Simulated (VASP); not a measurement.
# KNbO3 (Pm-3m) in VASP: a series of runs

The runs below take KNbO3 through relaxation of cell and atoms, with LDA, PBE.

Everything below comes from runs of VASP 6.6.1. Logs are shortened: lines on timing, memory, paths and dates and some standing lists are left out, and cuts for length are marked.

## 1. The structure

Symmetry: Pm-3m, No. 221, cubic system. Conventional cell: a = 4.029 Å, b = 4.029 Å, c = 4.029 Å, α = 90.00°, β = 90.00°, γ = 90.00°. Around Nb (site symmetry m-3m) lie 6 O at 2.01 Å. K (site symmetry m-3m) has 12 O at 2.85 Å as nearest neighbours. O (site symmetry 4/mmm) is surrounded by 2 Nb at 2.01 Å.

Measurements of this composition are mostly on another form, of space group No. 38.

## 2. Relaxation of cell and atoms, LDA

Input file INCAR:

```
ALGO = Normal
EDIFF = 1E-7
EDIFFG = -0.005
ENCUT = 600
GGA = CA
IBRION = 2
ISIF = 3
ISMEAR = -1
LASPH = True
LCHARG = False
LREAL = False
LWAVE = False
NELM = 100
NSW = 40
PREC = Accurate
SIGMA = 0.05
```

Input file KPOINTS:

```
k-points
0
Gamma
  5 5 5
```

Input file POSCAR:

```
KNbO3
1.0
    4.0291827800      0.0000000000      0.0000000000
    0.0000000000      4.0291827800      0.0000000000
    0.0000000000      0.0000000000      4.0291827800
Nb K O
1 1 3
Direct
    0.5000000000      0.5000000000      0.5000000000
    0.0000000000      0.0000000000      0.0000000000
    0.5000000000      0.5000000000      0.0000000000
    0.5000000000      0.0000000000      0.5000000000
    0.0000000000      0.5000000000      0.5000000000
```

Potentials or basis: VASP PAW LDA potentials, release 64 (Nb_sv, K_sv, O).

The run is started by

```bash
cat potpaw_LDA.64/Nb_sv/POTCAR potpaw_LDA.64/K_sv/POTCAR potpaw_LDA.64/O/POTCAR > POTCAR
mpirun -np 1 vasp_std > vasp.out
```

OUTCAR:

```text
EDIFF = 1E-7
   EDIFFG = -0.005
   ENCUT = 600
   GGA = CA
   IBRION = 2
   ISIF = 3
   ISMEAR = -1
   LASPH = True
   LREAL = False
   NELM = 100
   NSW = 40
   PREC = Accurate

 ion  position               nearest neighbor table
   1  0.500  0.500  0.500-   3 2.01   4 2.01   5 2.01   3 2.01   4 2.01   5 2.01
   2  0.000  0.000  0.000-   3 2.85   4 2.85   5 2.85   4 2.85   5 2.85   3 2.85   5 2.85   5 2.85
                             3 2.85   4 2.85   4 2.85   3 2.85
   3  0.500  0.500  0.000-   1 2.01   1 2.01   2 2.85   2 2.85   2 2.85   2 2.85
   4  0.500  0.000  0.500-   1 2.01   1 2.01   2 2.85   2 2.85   2 2.85   2 2.85
   5  0.000  0.500  0.500-   1 2.01   1 2.01   2 2.85   2 2.85   2 2.85   2 2.85

  LATTYP: Found a simple cubic cell.
 ALAT       =     4.0291827800

  Lattice vectors:

 A1 = (   4.0291827800,   0.0000000000,   0.0000000000)
 A2 = (   0.0000000000,   4.0291827800,   0.0000000000)
 A3 = (   0.0000000000,   0.0000000000,   4.0291827800)

Analysis of symmetry for initial positions (statically):
=====================================================================
 Subroutine PRICEL returns:
 Original cell was already a primitive cell.

 Routine SETGRP: Setting up the symmetry group for a
 simple cubic supercell.

 Subroutine GETGRP returns: Found 48 space group operations
 (whereof 48 operations were pure point group operations)
 out of a pool of 48 trial point group operations.

The static configuration has the point symmetry O_h .

Analysis of symmetry for dynamics (positions and initial velocities):
=====================================================================
 Subroutine PRICEL returns:
 Original cell was already a primitive cell.

 Routine SETGRP: Setting up the symmetry group for a
 simple cubic supercell.

 Subroutine GETGRP returns: Found 48 space group operations
 (whereof 48 operations were pure point group operations)
 out of a pool of 48 trial point group operations.

The dynamic configuration has the point symmetry O_h .

 Subroutine INISYM returns: Found 48 space group operations
 (whereof 48 operations are pure point group operations),
 and found     1 'primitive' translations

----------------------------------------------------------------------------------------

                                     Primitive cell

  volume of cell :      65.4110

  direct lattice vectors                    reciprocal lattice vectors
[... 67 lines left out ...]
   NGXF,Y,Z  is equivalent  to a cutoff of  26.41, 26.41, 26.41 a.u.
 SYSTEM =  unknown system
   PREC   = accura    normal or accurate (medium, high low for compatibility)
   ISTART =      0    job   : 0-new  1-cont  2-samecut
   ICHARG =      2    charge: 1-file 2-atom 10-const
   ISPIN  =      1    spin polarized calculation?
   LNONCOLLINEAR =      F non collinear calculations
   LSORBIT =      F    spin-orbit coupling
   LASPH  =      T    aspherical Exc in radial PAW
   ENCUT  =  600.0 eV  44.10 Ry    6.64 a.u.   8.05  8.05  8.05*2*pi/ulx,y,z
   NELM   =    100;   NELMIN=  2; NELMDL= -5     # of ELM steps
   EDIFF  = 0.1E-06   stopping-criterion for ELM
   LREAL  =      F    real-space projection
   EDIFFG = -.5E-02   stopping-criterion for IOM
   NSW    =     40    number of steps for IOM
   IBRION =      2    ionic relax: 0-MD 1-quasi-New 2-CG
   NFREE  =      1    steps in history (QN), initial steepest desc. (CG)
   ISIF   =      3    stress and relaxation
   ISYM   =      2    0-nonsym 1-usesym 2-fastsym
   POTIM  = 0.5000    time-step for ionic-motion
   TEBEG  =    0.0;   TEEND  =   0.0 temperature during run
   PSTRESS=    0.0 pullay stress
   NELECT =      40.0000    total number of electrons
   NUPDOWN=      -1.0000    fix difference up-down
   EMIN   =  10.00;   EMAX   =-10.00  energy-range for DOS
   EFERMI =   0.00;   METHOD = LEGACY
   ISMEAR =    -1;   SIGMA  =   0.05  broadening in eV -4-tet -1-fermi 0-gaus
   EFERMI_NEDOS =   21; number of points for ismear=-14 and -15
   IALGO  =     38    algorithm
   IMIX   =      4    mixing-type and parameters
     AMIX     =   0.40;   BMIX     =  1.00
     AMIX_MAG =   1.60;   BMIX_MAG =  1.00
  volume/ion in A,a.u.               =      13.08        88.28
  Fermi-wavevector in a.u.,A,eV,Ry     =   1.389562  2.625891 26.271244  1.930882
  Thomas-Fermi vector in A             =   2.513581
   LORBIT       =      0    0 simple, 1 ext, 2 COOP (PROOUT), +10 PAW based schemes
   GGA     = CA    functional components
   LHFCALC =     F    Hartree Fock is set to
   AEXX    =    0.0000 exact exchange contribution
   IVDW    =     0    specifies the selected vdW correction
   LEPSILON=     F    determine dielectric tensor
   LRPA    =     F    only Hartree local field effects (RPA)
 conjugate gradient relaxation of ions
 non-spin polarized calculation
  energy-cutoff  :      600.00
  volume of cell :       65.41
 maximum number of plane-waves:      2203
   NGX = 17   NGY = 17   NGZ = 17

--------------------------------------- Ionic step        1  -------------------------------------------

 number of electron      40.0000011 magnetization

 Free energy of the ion-electron system (eV)
  ---------------------------------------------------
  ext. energy  EPLUGINS =         0.00000000
  ---------------------------------------------------
  free energy    TOTEN  =       -42.75242482 eV

  energy without entropy =      -42.75242474  energy(sigma->0) =      -42.75242478

------------------------ aborting loop because EDIFF is reached ----------------------------------------

  FORCE on cell =-STRESS in cart. coord.  units (eV):
  Direction    XX          YY          ZZ          XY          YZ          ZX
  --------------------------------------------------------------------------------------
  -------------------------------------------------------------------------------------
  Total       -4.1468027     -4.1468027     -4.1468027      0.0000000      0.0000000     -0.0000000
  in kB     -101.5717759   -101.5717759   -101.5717759      0.0000000      0.0000000     -0.0000000
  external PRESSURE =    -101.5717759 kB  Pullay stress =       0.0000000 kB
[... 104 lines left out ...]
--------------------------------------- Ionic step        4  -------------------------------------------

 number of electron      39.9999983 magnetization

 Free energy of the ion-electron system (eV)
  ---------------------------------------------------
  ext. energy  EPLUGINS =         0.00000000
  ---------------------------------------------------
  free energy    TOTEN  =       -42.87195309 eV

  energy without entropy =      -42.87195307  energy(sigma->0) =      -42.87195308

 E-fermi :   4.0471     XC(G=0): -11.5468

 val. band max:        3.1959813028   @ k =   0.4000   0.4000   0.4000
 cond. band min:       4.8339810562   @ k =   0.0000   0.0000   0.0000
 fundamental gap:      1.6379997534
 Fermi energy:         4.0471454519

 k-point     1 :       0.0000    0.0000    0.0000
  band No.  band energies     occupation
      1     -51.0867      2.00000
      2     -27.3800      2.00000
      3     -27.3800      2.00000
      4     -27.3800      2.00000
      5     -23.5365      2.00000
      6     -13.6734      2.00000
[... 291 lines left out ...]
  FREE ENERGIE OF THE ION-ELECTRON SYSTEM (eV)
  ---------------------------------------------------
  free  energy   TOTEN  =       -42.8719530924 eV

  energy  without entropy=      -42.8719530675  energy(sigma->0) =      -42.87195308

 reached required accuracy - stopping structural energy minimisation
```

CONTCAR:

```text
KNbO3
   1.00000000000000
     3.9538790501728172    0.0000000000000000   -0.0000000000000000
     0.0000000000000000    3.9538790501728172   -0.0000000000000000
     0.0000000000000000    0.0000000000000000    3.9538790501728172
  Nb              K               O
     1     1     3
Direct
     0.5000000000000000    0.5000000000000000    0.5000000000000000
     0.0000000000000000    0.0000000000000000    0.0000000000000000
     0.5000000000000000    0.5000000000000000    0.0000000000000000
     0.5000000000000000    0.0000000000000000    0.5000000000000000
     0.0000000000000000    0.5000000000000000    0.5000000000000000

  0.00000000E+00  0.00000000E+00  0.00000000E+00
  0.00000000E+00  0.00000000E+00  0.00000000E+00
  0.00000000E+00  0.00000000E+00  0.00000000E+00
  0.00000000E+00  0.00000000E+00  0.00000000E+00
  0.00000000E+00  0.00000000E+00  0.00000000E+00
```

It took 36 s on 1 thread of Intel Xeon Platinum 8488C (Sapphire Rapids), shared host; peak memory 0.17 GiB.

What came out:

```
Free energy                            : -42.8720 eV
Relaxed volume                         : 12.36 Å³/atom
Relaxed cell                           : a = 3.954 Å, b = 3.954 Å, c = 3.954 Å, α = 90.00°, β = 90.00°, γ = 90.00°
Space group after relaxing (to 0.05 Å) : Pm-3m (No. 221)
Energy gained by relaxing              : 23.9 meV/atom
Ionic steps                            : 4
Pressure after relaxing                : 0.1 GPa
Band gap on the k mesh                 : 1.64 eV, indirect (least direct gap 2.17 eV)
```

The path:
```tsv
step	energy change (eV)	largest force (eV/Å)	pressure (GPa)	volume (Å³)
1	0.0000	0.0000	-10.16	65.41
2	0.0636	0.0000	15.74	57.87
3	-0.1195	0.0000	-0.17	61.88
4	-0.1195	0.0000	0.06	61.81
```

Final structure:
```
Nb K O
1.0
     3.95388    0.00000    0.00000
     0.00000    3.95388    0.00000
     0.00000    0.00000    3.95388
Nb K O
1 1 3
Direct
  0.50000 0.50000 0.50000
  0.00000 0.00000 0.00000
  0.50000 0.50000 0.00000
  0.50000 0.00000 0.50000
  0.00000 0.50000 0.50000
```

Levels at points of the mesh, in eV from the valence-band top:
| k point | band 18 | band 19 | band 20 | band 21 | band 22 | band 23 |
| --- | --- | --- | --- | --- | --- | --- |
| (0.00, 0.00, 0.00) | -0.53 | -0.53 | -0.53 | 1.64 | 1.64 | 1.64 |

Caveat: an odd mesh through Γ misses points on the zone boundary, where band edges often lie.

## 3. Relaxation of cell and atoms, PBE

INCAR: that of step 2 with these lines changed.

```diff
@@ -4,3 +4,3 @@
 ENCUT = 600
-GGA = CA
+GGA = PE
 IBRION = 2
```

KPOINTS is that of step 2.

POSCAR is that of step 2.

Potentials or basis: VASP PAW PBE potentials, release 64 (Nb_sv, K_sv, O).

The run is started by

```bash
cat potpaw_PBE.64/Nb_sv/POTCAR potpaw_PBE.64/K_sv/POTCAR potpaw_PBE.64/O/POTCAR > POTCAR
mpirun -np 1 vasp_std > vasp.out
```

OUTCAR:

```text
EDIFF = 1E-7
   EDIFFG = -0.005
   ENCUT = 600
   GGA = PE
   IBRION = 2
   ISIF = 3
   ISMEAR = -1
   LASPH = True
   LREAL = False
   NELM = 100
   NSW = 40
   PREC = Accurate

 ion  position               nearest neighbor table
   1  0.500  0.500  0.500-   3 2.01   4 2.01   5 2.01   3 2.01   4 2.01   5 2.01
   2  0.000  0.000  0.000-   3 2.85   4 2.85   5 2.85   4 2.85   5 2.85   3 2.85   5 2.85   5 2.85
                             3 2.85   4 2.85   4 2.85   3 2.85
   3  0.500  0.500  0.000-   1 2.01   1 2.01   2 2.85   2 2.85   2 2.85   2 2.85
   4  0.500  0.000  0.500-   1 2.01   1 2.01   2 2.85   2 2.85   2 2.85   2 2.85
   5  0.000  0.500  0.500-   1 2.01   1 2.01   2 2.85   2 2.85   2 2.85   2 2.85

  LATTYP: Found a simple cubic cell.
 ALAT       =     4.0291827800

  Lattice vectors:

[... 177 lines left out ...]
  -------------------------------------------------------------------------------------
  Total       -0.2525210     -0.2525210     -0.2525210      0.0000000      0.0000000     -0.0000000
  in kB       -6.1852486     -6.1852486     -6.1852486      0.0000000      0.0000000     -0.0000000
  external PRESSURE =      -6.1852486 kB  Pullay stress =       0.0000000 kB
[... 65 lines left out ...]
--------------------------------------- Ionic step        3  -------------------------------------------

 number of electron      40.0000010 magnetization

 Free energy of the ion-electron system (eV)
  ---------------------------------------------------
  ext. energy  EPLUGINS =         0.00000000
  ---------------------------------------------------
  free energy    TOTEN  =       -38.83238209 eV

  energy without entropy =      -38.83238206  energy(sigma->0) =      -38.83238208

 E-fermi :   3.9026     XC(G=0): -10.7037

 val. band max:        3.0619110517   @ k =   0.4000   0.4000   0.4000
 cond. band min:       4.6810631790   @ k =   0.0000   0.0000   0.0000
 fundamental gap:      1.6191521274
 Fermi energy:         3.9026346092

 k-point     1 :       0.0000    0.0000    0.0000
  band No.  band energies     occupation
      1     -51.8542      2.00000
      2     -27.8902      2.00000
      3     -27.8902      2.00000
      4     -27.8902      2.00000
      5     -24.1751      2.00000
      6     -13.9650      2.00000
[... 291 lines left out ...]
  FREE ENERGIE OF THE ION-ELECTRON SYSTEM (eV)
  ---------------------------------------------------
  free  energy   TOTEN  =       -38.8323820950 eV

  energy  without entropy=      -38.8323820619  energy(sigma->0) =      -38.83238208

 reached required accuracy - stopping structural energy minimisation
```

Run time: 34 s. Hardware: 1 thread of Intel Xeon Platinum 8488C (Sapphire Rapids), shared host; peak memory 0.19 GiB.

What came out:

```
Free energy                            : -38.8324 eV
Relaxed volume                         : 13.04 Å³/atom
Relaxed cell                           : a = 4.024 Å, b = 4.024 Å, c = 4.024 Å, α = 90.00°, β = 90.00°, γ = 90.00°
Space group after relaxing (to 0.05 Å) : Pm-3m (No. 221)
Energy gained by relaxing              : 0.1 meV/atom
Ionic steps                            : 3
Pressure after relaxing                : 0.0 GPa
Band gap on the k mesh                 : 1.62 eV, indirect (least direct gap 2.17 eV)
```

Step by step:
```tsv
step	energy change (eV)	largest force (eV/Å)	pressure (GPa)	volume (Å³)
1	0.0000	0.0000	-0.62	65.41
2	0.0001	0.0000	0.67	64.93
3	-0.0004	0.0000	0.00	65.18
```

Final structure:
```cif
data_structure
_symmetry_space_group_name_H-M 'P 1'
_symmetry_Int_Tables_number 1
_cell_length_a 4.0244
_cell_length_b 4.0244
_cell_length_c 4.0244
_cell_angle_alpha 90.000
_cell_angle_beta 90.000
_cell_angle_gamma 90.000
_cell_volume 65.18
loop_
_atom_site_label
_atom_site_type_symbol
_atom_site_fract_x
_atom_site_fract_y
_atom_site_fract_z
_atom_site_occupancy
Nb1 Nb 0.50000 0.50000 0.50000 1
K1 K 0.00000 0.00000 0.00000 1
O1 O 0.50000 0.50000 0.00000 1
O2 O 0.50000 0.00000 0.50000 1
O3 O 0.00000 0.50000 0.50000 1
```

Levels at points of the mesh, in eV from the valence-band top:
```csv
k point,band 18,band 19,band 20,band 21,band 22,band 23
"(0.00, 0.00, 0.00)",-0.55,-0.55,-0.55,1.62,1.62,1.62
```

Caveat: an odd mesh through Γ misses points on the zone boundary, where band edges often lie.

## 4. The reference run

An earlier run on the cell as given: functional PBE; potentials or basis VASP PAW PBE potentials, release 64 (Nb_sv, K_sv, O); cutoff 520 eV; k mesh 7 × 7 × 7; occupations fermi-dirac, width 0.05 eV; no spin polarisation.

* Pressure: -0.5 GPa
* Band gap on the k mesh: 1.56 eV, indirect (least direct gap 2.17 eV)

## 5. Overview

```csv
task,level,potentials or basis,cell,k mesh,cutoff (eV),gap on the mesh (eV),pressure (GPa),relaxed volume (Å³/atom)
relaxation of cell and atoms,LDA,"VASP PAW LDA potentials, release 64 (Nb_sv, K_sv, O)",relaxed,5 × 5 × 5,600,1.64,0.1,12.36
relaxation of cell and atoms,PBE,"VASP PAW PBE potentials, release 64 (Nb_sv, K_sv, O)",relaxed,5 × 5 × 5,600,1.62,0.0,13.04
single point,PBE,"VASP PAW PBE potentials, release 64 (Nb_sv, K_sv, O)",as given,7 × 7 × 7,520,1.56,-0.5,-
```

Alike in all rows: no spin polarisation; smearing fermi-dirac 0.05 eV.

Caveats: an odd mesh through Γ misses points on the zone boundary, where band edges often lie.

Absolute energies hang on the potentials; compare differences alone.
